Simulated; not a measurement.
# Compressing HBr: a fit and a missing row

HBr, Cmc2_1, a = 6.392 Å, b = 5.271 Å, c = 5.341 Å. The structure is a COD entry; whether it is the stable form wasn't checked. The program: PBE+D3(BJ), PAW, 420 eV, Γ-centred 6×6×4 mesh on 4 atoms, Gaussian smearing 0.02 eV; no spin polarisation. Shape and atoms are relaxed at each volume; pressure is positive in compression.

```tsv
V (Å³/atom)	P (GPa)
19.795	?
20.470	0.70
21.145	0.42
21.820	0.19
22.494	0.00
23.169	-0.13
23.844	-0.26
24.744	-0.37
```

Task: Take V0 = 22.494 Å³/atom, fit the third-order Birch–Murnaghan form to the other rows, and predict the missing pressure.

Result: With the Eulerian strain f = ½[(V0/V)^(2/3) − 1] and y = P/[3f(1 + 2f)^(5/2)], the form is the line y = B0 + 1.5 B0 (B0′ − 4) f. Rows (f, y): 0.03244, 6.15; 0.02105, 6.00; 0.01024, 5.88; -0.00976, 4.66; -0.01906, 5.01; -0.03079, 4.70. Means f = 0.0006867, y = 5.4000; Σ(Δf)² = 0.003004, ΣΔfΔy = 0.07808; the slope is their ratio. y = 5.382 + 25.99 f GPa, so B0 = 5.4 GPa and B0′ = 4 + 2 × (25.99)/(3 × 5.382) = 7.22. At V = 19.795, f = 0.04447, y = 6.538 and P = 1.08 GPa. The run gave 1.04 GPa, so the fit is 0.04 GPa too high, a small miss on the scale of the series.

Wall time of the runs with 4 atoms in the input, where recorded: PBE+D3(BJ) fixed-volume relaxation (7 runs), 11 to 16 s each on one thread of AMD EPYC 9R14 (Zen 4); PBE+D3(BJ) cell relaxation, 42 s on one thread of Arm Neoverse V1. The times give a sense of scale, and aren't a controlled comparison. The hosts were shared with other jobs. The program was a development build.
